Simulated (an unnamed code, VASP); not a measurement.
## One calculation of InGaN2, two programs

```
CELL_PARAMETERS angstrom
3.40439 0.00000 0.00000
0.00000 3.40439 0.00000
0.00000 0.00000 4.79499
ATOMIC_POSITIONS crystal
In 0.50000 0.50000 0.50000
Ga 0.00000 0.00000 0.00000
N 0.50000 0.00000 0.73826
N 0.00000 0.50000 0.26174
```

Alike in both runs: task single point; functional PBE; k mesh 10 × 10 × 8; occupations gaussian, width 0.01 eV; no spin polarisation.

```csv
,VASP,unnamed code
version,VASP 6.6.1,unnamed code
potentials or method,"VASP PAW PBE potentials, release 64 (In_d, Ga_d, N)","scalar-relativistic, plane waves, PAW"
plane-wave cutoff (eV),520,420
valence electrons in the cell,36,36
```

|  | VASP | unnamed code | unnamed code less VASP |
| --- | --- | --- | --- |
| gap on the k mesh at the Fermi level (eV) | 0.18 | 0.18 | +0.005 |
| least direct gap on the mesh (eV) | 0.18 | 0.18 | +0.005 |
| pressure (GPa) | 4.9 | 4.7 | -0.22 |
| largest component of the traceless stress (GPa) | 1.74 | 1.74 | -0.007 |
| rms of the force components (eV/Å) | 1.442 | 1.445 | +0.0024 |

Atom by atom the forces differ by 0.002 eV/Å (rms over components). With one functional, cell and mesh, what is left measures potentials, basis and numerics.

Caveats: spin-orbit coupling is left out, which moves the levels of the heavy elements; forces of over 1 eV/Å show positions far from the minimum, so gaps and moduli don't describe the material at rest.

Cost of the runs:

|  | VASP | unnamed code |
| --- | --- | --- |
| wall time | not given | 12 s |
| run on | 1 core | 1 thread |
| processor | AMD EPYC 7R43 (Zen 3) | not recorded |
| launch command | `mpirun -np 1 vasp_std > vasp.out` | `dft run input.yaml --threads 1 --pin off --max-ram 1331MiB --backend cpu --events-out ev --progress --plain --runs-dir out` |

Each run was timed once on a host shared with other jobs, which can slow it. A run may also have computed things that aren't shown. The unnamed code was a development build.
